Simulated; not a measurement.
Sr₂CaTeO₆ and a variant

Base: a structure deposited in the COD whose atoms were relaxed with r2SCAN, the cell held.

```xyz
20
Lattice="5.7992 0.0000 0.0000 0.0000 5.8376 0.0000 -5.7713 0.0000 8.2174" Properties=species:S:1:pos:R:3 pbc="T T T"
Sr   -2.8338    2.7134    6.1632
Sr   -0.0239    5.6322    6.1630
Sr    2.8617    3.1242    2.0543
Sr    0.0518    0.2054    2.0545
Ca    0.0000    2.9188    0.0000
Ca   -2.8856    0.0000    4.1087
Te    2.8996    0.0000    0.0000
Te    0.0139    2.9188    4.1087
O     1.8087    1.5551    0.3518
O     1.1048    4.4739    3.7570
O    -1.7809    4.2825    7.8657
O    -1.0769    1.3637    4.4605
O     1.3665    4.7106    0.3129
O     1.5470    1.7918    3.7958
O    -1.3386    1.1270    7.9046
O    -1.5191    4.0457    4.4216
O    -3.3202    0.1265    6.3456
O     0.4624    3.0453    5.9806
O     3.3481    5.7111    1.8719
O    -0.4345    2.7923    2.2368
```

Atoms are numbered from 1 in the order listed; like atoms form one site, named after its first atom.

Level of theory: DFT, r2SCAN, plane waves and PAW, scalar-relativistic, 500 eV cutoff, Γ-centred 5×4×3 k-points, Fermi–Dirac smearing 0.02 eV.

Gradients in 10²¹ V/m², for some of the sites:

```tsv
site	atoms	V_zz base	η base	V_zz variant	η variant
Sr1	1	-4.66	0.41	-4.69	0.40
Sr2	2	-4.66	0.41	-4.66	0.41
Sr3	3	-4.66	0.41	-4.64	0.43
Sr4	4	-4.66	0.41	-4.67	0.42
Ca5	5	0.40	0.57	0.36	0.62
Te7	7	0.59	0.95	0.59	0.97
Te8	8	0.59	0.95	0.59	0.96
O9	9	9.97	0.16	9.79	0.17
O11	11	9.97	0.16	10.12	0.15
O13	13	9.88	0.15	9.73	0.15
O15	15	9.88	0.15	10.02	0.15
O17	17	10.00	0.08	10.00	0.08
O19	19	10.00	0.08	9.99	0.08
O20	20	10.00	0.08	10.02	0.07
```

Question: Which change was made?
A. volume scaled by 1.03, ions at fixed fractional positions
B. z compressed by 4 %, ions at fixed fractional positions
C. volume scaled by 0.97, ions at fixed fractional positions
D. atom 5 (Ca) moved by 0.05 Å along (0.050, 0.000, 0.000) Å

Answer: D. It leaves 20 symmetry-distinct sites where the base has 6, which no other option does. The largest change of V_zz is on O9, from 9.97 to 9.79. In per cent, |V_zz| changes by 0 to +1 on Sr, 0 on Te, -2 to +2 on O (all sites that start above 0.5). The table leaves out 6 of the 20 sites, with |V_zz| up to 10.01; their tensors move by 0.06 at most along any direction. The statements above cover all sites.

Without spin–orbit coupling the gradients at and beside Te can be off by some per cent, at some sites by more.
For the variant: The atoms aren't relaxed after the move (largest force 0.5 eV/Å).

Run times: 5 timed runs behind this (inputs of 20 atoms) took 28 s to 2.2 min of wall time each (median 31 s), on 4 threads of Arm Neoverse V2. Launch command: `dft run input.yaml --threads 4 --pin off --max-ram 8192MiB --backend cpu --events-out ev --progress --plain --runs-dir out`. The hosts were shared, and the program was a development build.
